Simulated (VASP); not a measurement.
Here is a VASP 6.6.1 calculation.

The input INCAR:

```
  ALGO = Normal
  EDIFF = 1E-6
  ENCUT = 520
  ISIF = 2
  ISMEAR = -1
  LASPH = True
  LCHARG = False
  LREAL = False
  LWAVE = False
  NBANDS = 16
  NELM = 100
  PREC = Accurate
  SIGMA = 0.03
```

File KPOINTS:

```
k-points
0
Gamma
  9 9 9
```

File POSCAR:

```
AgI
1.0
    0.0000000000      3.0637980340      3.0637980340
    3.0637980340      0.0000000000      3.0637980340
    3.0637980340      3.0637980340      0.0000000000
Ag I
1 1
Direct
    0.0000000000      0.0000000000      0.0000000000
    0.5000000000      0.5000000000      0.5000000000
```

Potentials or basis: VASP PAW LDA potentials, release 64 (Ag, I).

Command:

```console
$ cat potpaw_LDA.64/Ag/POTCAR potpaw_LDA.64/I/POTCAR > POTCAR
$ mpirun -np 1 vasp_std > vasp.out
```

(1) What does it give for the pressure?

(2) What does it give for the band gap on the k mesh?

Results:

(1) -4.7 GPa.

(2) 0.64 eV, indirect (least direct gap 2.10 eV).

Caveat: spin-orbit coupling is left out, which moves the levels of the heavy elements; an odd mesh through Γ misses points on the zone boundary, where band edges often lie.

Time and hardware: the LDA single point behind this (2 atoms in its input) took 14 s of wall time on one MPI rank of Intel Xeon 6975P-C (Granite Rapids). The host was shared with other jobs.
